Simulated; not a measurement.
# Al2O3: a frozen normal mode

This session takes Al2O3 and sets out to trace the energy along mode 25.

Program: an electronic-structure code. Level of theory: DFT r2SCAN, scalar-relativistic, plane waves, PAW. These are calculated values, not measurements.

1 further run of the same task is left out (set aside as unsound or not needed). Runs told in other sessions of the task aren't counted.

## (1) The system as given

Symmetry: R-3, No. 148, trigonal system. Conventional cell: a = 4.802 Å, b = 4.802 Å, c = 13.405 Å, α = 90.00°, β = 90.00°, γ = 120.00°. Around Al (site symmetry -3) lie 6 O at 1.91 Å. Al (site symmetry -3) is surrounded by 6 O at 1.92 Å. Al (site symmetry 3) is surrounded by 6 O at 1.83 to 2.00 Å. O (site symmetry 1) is surrounded by 4 Al at 1.83 to 2.00 Å.

Structure file:

```
Al O
1.0
     2.40092    1.38617    4.46845
    -2.40092    1.38617    4.46845
     0.00000   -2.77235    4.46845
Al O
4 6
Direct
  0.00000 0.00000 0.00000
  0.50000 0.50000 0.50000
  0.69325 0.69325 0.69325
  0.30675 0.30675 0.30675
  0.39628 0.10766 0.72059
  0.89234 0.27941 0.60372
  0.27941 0.60372 0.89234
  0.72059 0.39628 0.10766
  0.10766 0.72059 0.39628
  0.60372 0.89234 0.27941
```

It goes back to an entry of the Materials Project, which need not be the stable form.

This cell was relaxed beforehand with the same method: volume 8.92 Å³/atom, gap on the mesh 6.90 eV.

## (2) Zero of energy

Reference values: F = -5589.8397 eV; pressure 0.01 GPa; largest force 0.002 eV/Å; gap on the mesh 6.90 eV. It was computed beforehand with the settings of the runs below.

## (3) The scan: a frozen normal mode

Mode 25 of the phonon run on this cell, counted from the lowest, is frozen in: each atom moves by x times its row below, so x is the largest displacement.

```
atom      ux      uy      uz
 Al1   0.000   0.000   0.000
 Al2   0.000   0.000   0.000
 Al3  -0.287  -0.255   0.000
 Al4   0.287   0.255   0.000
  O5   0.661  -0.150  -0.164
  O6  -0.335  -0.802  -0.495
  O7   0.326  -0.043   0.332
  O8  -0.326   0.043  -0.332
  O9   0.335   0.802   0.495
 O10  -0.661   0.150   0.164
```

## (4) x = -0.120 Å

Contents of input.yaml:

```yaml
crystal:
  lattice:
    - [2.4009231859, 1.3861736477, 4.4684474854]
    - [-2.4009231859, 1.3861736477, 4.4684474854]
    - [0.0, -2.7723472953, 4.4684474854]
  atoms:
    - { symbol: Al, position: [0.0, 0.0, 0.0] }
    - { symbol: Al, position: [0.5, 0.5, 0.5] }
    - { symbol: Al, position: [0.7040989956, 0.6897709915, 0.6858890078] }
    - { symbol: Al, position: [0.2959010044, 0.3102290085, 0.3141109922] }
    - { symbol: O, position: [0.3833861645, 0.1278194071, 0.7177120414] }
    - { symbol: O, position: [0.9167120154, 0.2870386485, 0.5850249961] }
    - { symbol: O, position: [0.2689035054, 0.6095254362, 0.888136461] }
    - { symbol: O, position: [0.7310964946, 0.3904745638, 0.111863539] }
    - { symbol: O, position: [0.0832879846, 0.7129613515, 0.4149750039] }
    - { symbol: O, position: [0.6166138355, 0.8721805929, 0.2822879586] }
basis:
  ecutwfc: 500
kpoints:
  mp_grid: { grid: [6, 6, 6] }
hamiltonian:
  xc: r2scan
scf:
  occupations: { method: gaussian, width: 0.05 }
output:
  forces: true
  stress: true
  eigenvalues: true
```

On the command line:

```console
dft run input.yaml --threads 2 --pin off --max-ram 5120MiB --backend cpu --events-out ev --progress --plain --runs-dir out
```

## (5) x = 0.090 Å

Contents of input.yaml:

```yaml
crystal:
  lattice:
    - [2.4009231859, 1.3861736477, 4.4684474854]
    - [-2.4009231859, 1.3861736477, 4.4684474854]
    - [0.0, -2.7723472953, 4.4684474854]
  atoms:
    - { symbol: Al, position: [0.0, 0.0, 0.0] }
    - { symbol: Al, position: [0.5, 0.5, 0.5] }
    - { symbol: Al, position: [0.6851185004, 0.6958645034, 0.6987759911] }
    - { symbol: Al, position: [0.3148814996, 0.3041354966, 0.3012240089] }
    - { symbol: O, position: [0.4059478871, 0.0925351542, 0.7227484034] }
    - { symbol: O, position: [0.8740662789, 0.2736885793, 0.6177437425] }
    - { symbol: O, position: [0.2872899366, 0.5993684124, 0.8954979447] }
    - { symbol: O, position: [0.7127100634, 0.4006315876, 0.1045020553] }
    - { symbol: O, position: [0.1259337211, 0.7263114207, 0.3822562575] }
    - { symbol: O, position: [0.5940521129, 0.9074648458, 0.2772515966] }
basis:
  ecutwfc: 500
kpoints:
  mp_grid: { grid: [6, 6, 6] }
hamiltonian:
  xc: r2scan
scf:
  occupations: { method: gaussian, width: 0.05 }
output:
  forces: true
  stress: true
  eigenvalues: true
```

## (6) x = -0.060 Å

Contents of input.yaml:

```yaml
crystal:
  lattice:
    - [2.4009231859, 1.3861736477, 4.4684474854]
    - [-2.4009231859, 1.3861736477, 4.4684474854]
    - [0.0, -2.7723472953, 4.4684474854]
  atoms:
    - { symbol: Al, position: [0.0, 0.0, 0.0] }
    - { symbol: Al, position: [0.5, 0.5, 0.5] }
    - { symbol: Al, position: [0.6986759969, 0.6915119949, 0.6895710031] }
    - { symbol: Al, position: [0.3013240031, 0.3084880051, 0.3104289969] }
    - { symbol: O, position: [0.3898323709, 0.117738192, 0.7191510019] }
    - { symbol: O, position: [0.9045275193, 0.283224343, 0.5943732093] }
    - { symbol: O, position: [0.2741567714, 0.6066234294, 0.8902397421] }
    - { symbol: O, position: [0.7258432286, 0.3933765706, 0.1097602579] }
    - { symbol: O, position: [0.0954724807, 0.716775657, 0.4056267907] }
    - { symbol: O, position: [0.6101676291, 0.882261808, 0.2808489981] }
basis:
  ecutwfc: 500
kpoints:
  mp_grid: { grid: [6, 6, 6] }
hamiltonian:
  xc: r2scan
scf:
  occupations: { method: gaussian, width: 0.05 }
output:
  forces: true
  stress: true
  eigenvalues: true
```

## (7) At x = 0.030 Å

Contents of input.yaml:

```yaml
crystal:
  lattice:
    - [2.4009231859, 1.3861736477, 4.4684474854]
    - [-2.4009231859, 1.3861736477, 4.4684474854]
    - [0.0, -2.7723472953, 4.4684474854]
  atoms:
    - { symbol: Al, position: [0.0, 0.0, 0.0] }
    - { symbol: Al, position: [0.5, 0.5, 0.5] }
    - { symbol: Al, position: [0.690541499, 0.6941235, 0.6950939959] }
    - { symbol: Al, position: [0.309458501, 0.3058765, 0.3049060041] }
    - { symbol: O, position: [0.3995016806, 0.1026163693, 0.7213094428] }
    - { symbol: O, position: [0.886250775, 0.2775028848, 0.6083955292] }
    - { symbol: O, position: [0.2820366705, 0.6022704192, 0.8933946636] }
    - { symbol: O, position: [0.7179633295, 0.3977295808, 0.1066053364] }
    - { symbol: O, position: [0.113749225, 0.7224971152, 0.3916044708] }
    - { symbol: O, position: [0.6004983194, 0.8973836307, 0.2786905572] }
basis:
  ecutwfc: 500
kpoints:
  mp_grid: { grid: [6, 6, 6] }
hamiltonian:
  xc: r2scan
scf:
  occupations: { method: gaussian, width: 0.05 }
output:
  forces: true
  stress: true
  eigenvalues: true
```

## (8) x = 0.120 Å

Contents of input.yaml:

```yaml
crystal:
  lattice:
    - [2.4009231859, 1.3861736477, 4.4684474854]
    - [-2.4009231859, 1.3861736477, 4.4684474854]
    - [0.0, -2.7723472953, 4.4684474854]
  atoms:
    - { symbol: Al, position: [0.0, 0.0, 0.0] }
    - { symbol: Al, position: [0.5, 0.5, 0.5] }
    - { symbol: Al, position: [0.682407001, 0.6967350051, 0.7006169888] }
    - { symbol: Al, position: [0.317592999, 0.3032649949, 0.2993830112] }
    - { symbol: O, position: [0.4091709903, 0.0874945467, 0.7234678836] }
    - { symbol: O, position: [0.8679740308, 0.2717814265, 0.6224178491] }
    - { symbol: O, position: [0.2899165696, 0.597917409, 0.8965495852] }
    - { symbol: O, position: [0.7100834304, 0.402082591, 0.1034504148] }
    - { symbol: O, position: [0.1320259692, 0.7282185735, 0.3775821509] }
    - { symbol: O, position: [0.5908290097, 0.9125054533, 0.2765321164] }
basis:
  ecutwfc: 500
kpoints:
  mp_grid: { grid: [6, 6, 6] }
hamiltonian:
  xc: r2scan
scf:
  occupations: { method: gaussian, width: 0.05 }
output:
  forces: true
  stress: true
  eigenvalues: true
```

## (9) Point x = -0.090 Å

Contents of input.yaml:

```yaml
crystal:
  lattice:
    - [2.4009231859, 1.3861736477, 4.4684474854]
    - [-2.4009231859, 1.3861736477, 4.4684474854]
    - [0.0, -2.7723472953, 4.4684474854]
  atoms:
    - { symbol: Al, position: [0.0, 0.0, 0.0] }
    - { symbol: Al, position: [0.5, 0.5, 0.5] }
    - { symbol: Al, position: [0.7013874962, 0.6906414932, 0.6877300055] }
    - { symbol: Al, position: [0.2986125038, 0.3093585068, 0.3122699945] }
    - { symbol: O, position: [0.3866092677, 0.1227787996, 0.7184315216] }
    - { symbol: O, position: [0.9106197673, 0.2851314957, 0.5896991027] }
    - { symbol: O, position: [0.2715301384, 0.6080744328, 0.8891881015] }
    - { symbol: O, position: [0.7284698616, 0.3919255672, 0.1108118985] }
    - { symbol: O, position: [0.0893802327, 0.7148685043, 0.4103008973] }
    - { symbol: O, position: [0.6133907323, 0.8772212004, 0.2815684784] }
basis:
  ecutwfc: 500
kpoints:
  mp_grid: { grid: [6, 6, 6] }
hamiltonian:
  xc: r2scan
scf:
  occupations: { method: gaussian, width: 0.05 }
output:
  forces: true
  stress: true
  eigenvalues: true
```

(Steps that only read results are left out.)

What does the calculation give? Wanted: harmonic wavenumber of the mode.

The runs gave:

| quantity | value |
| --- | --- |
| harmonic wavenumber of the mode | 700 cm⁻¹ |
| the same from the force at an amplitude of 0.030 Å | 692 cm⁻¹ |

In words: The force at the smallest amplitude gives 692 cm⁻¹ against 700 cm⁻¹ from the phonon run, so the curve is close to a parabola there. The undisturbed cell stays the lowest of the sampled points. The gap on the mesh stays between 6.65 and 6.90 eV.

Wall times with 10 atoms in the input, where recorded: r2SCAN single point (7 runs), 9.8 to 21 s each on 2 threads of Arm Neoverse V2; r2SCAN cell relaxation, 39 s on 2 threads of Intel Xeon Platinum 8375C (Ice Lake). The times give a sense of scale, and aren't a controlled comparison. The hosts were shared, and the program was a development build.
